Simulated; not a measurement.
A run on a 4-atom cell of BaO (P6_3/mmc) from a materials database left the output below. The input holds the cell as the database lists it.

Structure:
```
Ba O
1.0
     3.81863    0.00000    0.00000
    -1.90932    3.30703    0.00000
     0.00000    0.00000    6.65420
Ba O
2 2
Direct
  0.33333 0.66667 0.25000
  0.66667 0.33333 0.75000
  0.00000 0.00000 0.50000
  0.00000 0.00000 0.00000
```

Output, abridged:
```
Pseudopotential: Ba, paw, valence charge 10, recommended cutoff 420 eV
Pseudopotential: O, paw, valence charge 6, recommended cutoff 420 eV
Crystal: 4 atoms, lattice volume = 84.032 Å³
Basis set: ecut = 420 eV, 1631 PW (Γ)
Bands: 20, of which v1, the nominal top of the filled ones, is band 16 counted from 1 (15 counted from 0)
Symmetry: 24 space group operations
Space group: P63/mmc (ITA 194)
k-points: 57 of 576
preconditioner: auto → Resta (q_TF=auto, 2.323 Å⁻¹)  ε∞=4.2  [insulator: Δε(μ)=2.520 eV  σ=0.020 eV  ℏωp=21.4 eV]
relax step 1: F+E_penalty+E_count = -13039.00230580 eV  P = -0.327 GPa  Ω = 84.032 Å³
relax step 2: F+E_penalty+E_count = -13039.00298449 eV  P = +0.717 GPa  Ω = 82.823 Å³  (rejected)
relax step 3: F+E_penalty+E_count = -13039.00339363 eV  P = -0.003 GPa  Ω = 83.644 Å³
relax step 4: F+E_penalty+E_count = -13039.00273407 eV  P = -0.018 GPa  Ω = 83.644 Å³  (SCF on a basis re-selected at this cell)
SCF converged after 4 iterations
Free energy (F): -13039.002734 eV
Fermi energy:    10.056420 eV
--- Per-component energies (eV) ---
  E_band       = -23.215301
  E_kinetic    = 689.599087
  E_local      = -1115.990723
  E_nonlocal   = 210.132925
  E_hartree    = 399.904875
  E_xc         = -487.922177
  E_vxc        = -465.091416
  E_paw        = -10766.819515
  E_vpaw       = -141.679600
  E_ewald      = -1967.911985
--- Stress (GPa, compression-positive) ---
       -0.007612       0.000000       0.000000
        0.000000      -0.007612       0.000000
        0.000000       0.000000      -0.037427
  P = ⅓ Tr σ = -0.0176 GPa (-0.176 kbar)
--- Relaxed structure (3 steps of the walk, 2 accepted, 1 SCFs on fresh bases) ---
  F+E_penalty+E_count = -13039.00273407 eV
  cell:  # Å, volume = 83.6440 Å³
    - [3.812926, 0.000000, 0.000000]
    - [-1.906463, 3.302091, 0.000000]
    - [0.000000, 0.000000, 6.643354]
  atoms:
    - { symbol: Ba, position: [0.333333, 0.666667, 0.250000] }
    - { symbol: Ba, position: [0.666667, 0.333333, 0.750000] }
    - { symbol: O, position: [0.000000, 0.000000, 0.500000] }
    - { symbol: O, position: [0.000000, 0.000000, 0.000000] }
```

Q: Reconstruct the input.

A:
```yaml
crystal:
  # lattice and atoms as above
kpoints:
  mp_grid: { grid: [12, 12, 4] }
hamiltonian:
  xc: pbe
scf:
  occupations: { method: fermi_dirac, width: 0.02 }
relax:
  f_tol: 0.005
  cell: {}
```
The relax steps with a changing cell volume need the relax block with cell. Close relatives of this functional can't be ruled out from these lines alone. Keys that only write grids to files are left aside. Not every key shows in the log; this is the file that was used.

Command: `dft run input.yaml --threads 2 --pin off --max-ram 2211MiB --backend cpu --events-out ev --progress --plain --runs-dir out`. It took 8.8 s on 2 threads of Arm Neoverse V2, on a shared host, load about 0.2 per core; peak host memory 0.41 GiB.

No spin polarisation and no zero-point or thermal motion.
